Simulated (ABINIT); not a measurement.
Crystal: AlAs.

```
As Al
1.0
     0.00000    2.83040    2.83040
     2.83040    0.00000    2.83040
     2.83040    2.83040    0.00000
As Al
1 1
Direct
  0.75000 0.75000 0.75000
  0.00000 0.00000 0.00000
```

Base run:

```yaml
Program: ABINIT 10.8.3 (patched build)
Functional: RPBE
Potentials_or_basis: JTH PAW PBE v2.0
Cutoff: 490 eV
k_mesh: 8 × 8 × 8
Occupations: fermi-dirac, width 0.05 eV
Spin: no spin polarisation
```

Its results: band gap on the k mesh 1.51 eV, indirect (least direct gap 2.18 eV); pressure 4.1 GPa.

Task: After a change of settings the same cell gave: band gap on the k mesh 1.75 eV, indirect (least direct gap 2.58 eV); pressure 0.4 GPa. Which change was it?
A. functional from RPBE to PBEsol
B. functional from RPBE to BLYP
C. functional from RPBE to PBE
D. functional from RPBE to SCAN

Result: D.

SCAN gives the wider gap, since meta-GGAs in the generalised Kohn-Sham scheme recover part of the derivative discontinuity.

Caveats: the PAW data sets were made with another functional, which shifts forces and pressure a little.

Timing: 11 timed runs behind this (inputs of 2 atoms) took 46 s to 2.8 min of wall time each (median 49 s), on one thread of Arm Neoverse V1. Among them: PBE band structure, 47 s; SCAN band structure, 2.7 min. Launch command: `abinit run.abi > log 2>&1`. Each time covers all that its run computed. The hosts were shared, so the times are rough.
